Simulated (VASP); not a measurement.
**TaP: single point with PBEsol**

The system is TaP.

```
CELL_PARAMETERS angstrom
-1.66250 1.66250 5.70070
1.66250 -1.66250 5.70070
1.66250 1.66250 -5.70070
ATOMIC_POSITIONS crystal
Ta 0.74958 0.24958 0.50000
Ta 0.99958 0.99958 0.00000
P 0.16642 0.66642 0.50000
P 0.41642 0.41642 0.00000
```

The cell is a database's computed one.

* Program: VASP 6.6.1
* Task: single point
* Functional: PBEsol
* Potentials or basis: VASP PAW PBE potentials, release 64 (Ta_pv, P)
* Cutoff: 520 eV
* k mesh: 10 × 10 × 10
* Occupations: gaussian, width 0.1 eV
* Spin: no spin polarisation

```json
{"Pressure": "-3.8 GPa", "Largest force": "0.014 eV/Å", "Band gap on the k mesh": "none (metal or under the smearing width)"}
```

Forces in eV/Å, atoms in the order of the input:
```
Ta   0.000  0.000 -0.014
Ta   0.000  0.000 -0.014
P    0.000  0.000  0.014
P    0.000  0.000  0.014
```

Stress tensor (GPa, compression positive):
```
-3.69  0.00  0.00
 0.00 -3.69  0.00
 0.00  0.00 -4.08
```

Levels at points of the mesh, in eV from the Fermi level:
| k point | band 14 | band 15 | band 16 | band 17 | band 18 | band 19 |
| --- | --- | --- | --- | --- | --- | --- |
| (0.00, 0.00, 0.00) | -1.96 | -1.58 | -1.58 | 1.08 | 2.02 | 2.61 |
| (0.50, 0.00, 0.00) | -2.35 | -1.72 | -0.24 | 0.16 | 1.54 | 2.58 |
| (0.50, 0.50, 0.00) | -3.22 | -0.97 | -0.97 | 3.49 | 3.49 | 3.67 |
| (0.50, 0.50, 0.50) | -2.95 | -0.84 | -0.84 | 1.52 | 1.52 | 2.81 |

It took 6.4 min on 1 thread of Intel(R) Xeon(R) 6975P-C (Granite Rapids), with other jobs on the host, peak memory 0.41 GiB.

Caveat: the PAW data sets were made with another functional, which shifts forces and pressure a little. The run has no spin-orbit coupling, so splittings on Ta are missing.
